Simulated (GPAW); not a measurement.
Runs of GPAW 26.7.0 on Al. It takes space group Fm-3m (No. 225, cubic). The conventional cell has a = 4.050 Å, b = 4.050 Å, c = 4.050 Å, α = 90.00°, β = 90.00°, γ = 90.00°. Al (site symmetry m-3m) is surrounded by 12 Al at 2.86 Å. 

```csv
task,level,potentials or basis,cell,k mesh,cutoff (eV),band path,band points,optimizer,fmax,max steps,mesh quality,gap on the mesh (eV),pressure (GPa),relaxed volume (Å³/atom)
relaxation of cell and atoms,RPBE,"the program's PAW data sets (release 1.2.1) made for this functional, pw",relaxed,11 × 11 × 11,600,-,-,BFGS,0.05 eV/Å,60,not flagged,none,0.0,16.85
one-shot levels on a semilocal density,PBE,"GPAW PAW data sets (gpaw-data 1.2.1), pw",as given,7 × 7 × 7,500,-,-,-,-,-,coarse,none,-0.8,-
band structure,RPBE,"the program's PAW data sets (release 1.2.1) made for this functional, pw",as given,11 × 11 × 11,600,"GXWKGLUWLK,UX",80,-,-,-,not flagged,-,(a),-
relaxation of cell and atoms,PBEsol,"PAW data sets generated in the run's folder for this functional, pw",relaxed,11 × 11 × 11,600,-,-,FIRE,0.01 eV/Å,100,not flagged,none,0.1,16.22
band structure,PBE,"GPAW PAW data sets (gpaw-data 1.2.1), pw",as given,11 × 11 × 11,600,"GXWKGLUWLK,UX",100,-,-,-,not flagged,-,-0.3,-
band structure,BLYP,"PAW data sets generated in the run's folder for this functional, pw",as given,11 × 11 × 11,600,"GXWKGLUWLK,UX",100,-,-,-,not flagged,-,(b),-
```

Alike in all rows: no spin polarisation; smearing fermi-dirac 0.05 eV.

Q: Estimate the missing entries.

A: (a) 1.2; (b) 3.0.

Caveats: some runs use coarse meshes; the real-space grid changes only in steps as the cell moves (some runs); the cutoff is short for stress and forces, so pressures can be off by a GPa or more (some runs); one-shot exact exchange on a metal's smeared states is rough (some runs).

A gap of «none» marks a metal or a gap under the smearing width.

Time and hardware: 6 timed runs behind this needed 12 s to 3 min of wall time each (median 16 s), on one thread of Arm Neoverse V1. For example: RPBE band structure, 12 s; PBE band structure, 14 s; BLYP band structure, 15 s; RPBE cell relaxation, 17 s; PBEsol cell relaxation, 43 s. The times give a sense of scale, and aren't a controlled comparison. The hosts were shared with other jobs, which can slow a run.
